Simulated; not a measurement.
# BPO$_{4}$: enthalpy against pressure

BPO$_{4}$, I-4, a = 4.377 Å, c = 6.667 Å. The structure is a Materials Project entry; whether it is the stable form wasn't checked. The program: PBEsol, PAW, 420 eV, Γ-centred 8×8×8 mesh on 6 atoms, Gaussian smearing 0.02 eV; no spin polarisation. Cell and atoms are relaxed at each pressure, and no other structure is tried, so the rows at high pressure may lie past a change of phase. y is the enthalpy over the state at zero pressure; there V0 = 10.645 Å³/atom. The pressures are the targets, met within 0.03 GPa.

```tsv
P (GPa)	y (eV/atom)
-2.0	-0.1356
0.0	0.0000
2.0	0.1305
5.0	?
10.0	0.6143
20.0	1.1594
40.0	2.1326
```

Question: Fit y = c1 P + c2 P² + c3 P³ to the other rows, say what c1 and c2 mean, and predict the missing value.

Answer: Least squares on the rows shown. y = 0.066005 P − 0.00048860 P² + 4.2844×10⁻⁶ P³. Since dH/dP = V, c1 is V0: 0.066005 eV/GPa × 160.2 = 10.574 Å³ against 10.645; c2 = −V0/(2B0) gives B0 = 68 GPa, where a Birch–Murnaghan fit to the volumes of the same runs (not shown) gives 54 GPa: a cubic over this range folds the higher terms into c2. Above P = −c2/(3 c3) = 38 GPa the cubic's slope, the volume, would rise with pressure, so the form fails there. At P = 5.0 the fit asked for gives 0.3183 eV/atom. The run gave 0.3184 eV/atom, so the fit is 0.0001 eV/atom too low, within the rms miss on the fitted rows (0.0009 eV/atom).

Cost: 7 runs of about 6 core-minutes in all, on Intel Xeon 6975P-C (Granite Rapids) (shared hosts).